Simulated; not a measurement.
In5AgSe8 (P-42m) from a database of computed structures, relaxed with r2SCAN. The symmetry is P-42m (No. 111, tetragonal); conventional cell a = 5.839 Å, c = 11.959 Å, 29.12 Å³ an atom. In is surrounded by 4 Se at 2.57–2.67 Å; In is surrounded by 4 Se at 2.62 Å; Ag is surrounded by 4 Se at 2.66 Å; Se is surrounded by 3 In at 2.62–2.67 Å; Se is surrounded by 2 In at 2.57 Å and 1 Ag at 2.66 Å.

```cif
data_structure
_symmetry_space_group_name_H-M 'P-42m'
_symmetry_Int_Tables_number 111
_cell_length_a 5.8386
_cell_length_b 5.8386
_cell_length_c 11.9594
_cell_angle_alpha 90.000
_cell_angle_beta 90.000
_cell_angle_gamma 90.000
_cell_volume 407.68
loop_
_atom_site_label
_atom_site_type_symbol
_atom_site_symmetry_multiplicity
_atom_site_Wyckoff_symbol
_atom_site_fract_x
_atom_site_fract_y
_atom_site_fract_z
_atom_site_occupancy
In1 In 4 m 0.50000 0.00000 0.25304 1
In2 In 1 d 0.50000 0.50000 0.00000 1
Ag1 Ag 1 c 0.00000 0.00000 0.50000 1
Se1 Se 4 n 0.77167 0.77167 0.11248 1
Se2 Se 4 n 0.27086 0.72914 0.37962 1
```

3 runs of the program on this cell differ in the functional (and in the settings that go with it). Levels are in eV from each run's valence top; v1 is the last filled band, c1 the first empty one.

Run A, mean stress 0.0 GPa (compression positive):
```tsv
point	v5	v3	v1	c1	c2	c3
Γ	-1.29	-0.44	-0.10	1.17	2.64	2.73
X	-1.37	-0.92	-0.60	3.08	3.45	3.58
M	-1.35	-0.73	-0.02	1.96	1.96	2.21
Z	-1.11	-1.10	-0.19	2.05	2.22	2.85
R	-1.27	-1.10	-0.70	3.18	3.45	3.48
A	-1.43	-1.14	0.00	2.40	2.56	2.56
```

Run B, mean stress 0.0 GPa (compression positive):
```tsv
point	v5	v3	v1	c1	c2	c3
Γ	-1.36	-0.49	-0.12	0.66	2.01	2.11
X	-1.42	-0.88	-0.59	2.41	2.78	2.90
M	-1.39	-0.71	-0.02	1.40	1.40	1.62
Z	-1.19	-1.04	-0.20	1.50	1.65	2.22
R	-1.33	-1.03	-0.68	2.50	2.78	2.80
A	-1.48	-1.05	0.00	1.79	1.97	1.97
```

Run C, mean stress +1.7 GPa (compression positive):
```tsv
point	v5	v3	v1	c1	c2	c3
Γ	-1.28	-0.46	-0.11	0.33	1.72	1.83
X	-1.37	-0.85	-0.57	2.12	2.44	2.57
M	-1.35	-0.68	-0.03	1.08	1.08	1.31
Z	-1.11	-1.06	-0.19	1.23	1.33	1.94
R	-1.28	-1.01	-0.67	2.20	2.45	2.46
A	-1.39	-1.04	0.00	1.50	1.64	1.64
```

Problem. Match the runs to PBE, r2SCAN, HSE06.

Solution. A is HSE06, B is r2SCAN, C is PBE. In order of the gap: PBE 0.33, r2SCAN 0.66, HSE06 1.17 eV.

Spin-unpolarised throughout; all numbers are computed.

No spin-orbit coupling is included; it can move band edges with weight on the heavy atoms by tenths of an eV.

The program warns that its thresholds are loose for a hybrid's stress.

The meshes of the hybrids are coarse, so their gaps aren't converged to the digits shown.

Wall time of the runs with 14 atoms in the input: PBE band structure, 12 s; r2SCAN relaxation, 18 s; r2SCAN single point, 18 s; PBE relaxation, 22 s; HSE06 single point, 3.6 min. They ran on one NVIDIA H100 GPU, with 2 threads of AMD EPYC 7R13 (Zen 3). Each time covers all that its run computed. The hosts were shared, and the program was a development build.
